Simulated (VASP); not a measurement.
**TeRh: single point with LDA**

Crystal: TeRh.

```
Te Rh
1.0
     3.99000    0.00000    0.00000
    -1.99500    3.45544    0.00000
     0.00000    0.00000    5.66000
Te Rh
2 2
Direct
  0.66667 0.33333 0.75000
  0.33333 0.66667 0.25000
  0.00000 0.00000 0.50000
  0.00000 0.00000 0.00000
```

| Property | Result |
| --- | --- |
| Program | VASP 6.6.1 |
| Task | single point |
| Functional | LDA |
| Potentials or basis | VASP PAW LDA potentials, release 64 (Te, Rh_pv) |
| Cutoff | 520 eV |
| k mesh | 8 × 8 × 5 |
| Occupations | gaussian, width 0.1 eV |
| Spin | no spin polarisation |
| Further INCAR settings | ALGO = Normal; EDIFF = 1.00e-06; NBANDS = 29 |

| Property | Result |
| --- | --- |
| Pressure | -3.0 GPa |
| Band gap on the k mesh | none (metal or under the smearing width) |

Stress tensor (GPa, compression positive):
```
-2.26  0.00  0.00
 0.00 -2.26  0.00
 0.00  0.00 -4.48
```

Levels at points of the mesh, in eV from the Fermi level:
| k point | band 18 | band 19 | band 20 | band 21 | band 22 | band 23 | band 24 | band 25 |
| --- | --- | --- | --- | --- | --- | --- | --- | --- |
| (0.00, 0.00, 0.00) | -1.35 | -1.01 | -1.01 | 0.37 | 0.89 | 2.48 | 3.06 | 3.06 |
| (0.50, 0.00, 0.00) | -2.07 | -1.68 | -1.31 | -1.29 | -0.35 | 1.96 | 3.25 | 4.10 |

Run time: 39 s on 1 thread of AMD EPYC 9R14 (Zen 4), with other jobs on the host, peak memory 0.16 GiB.

Spin-orbit coupling is left out, which matters for the levels of Te.
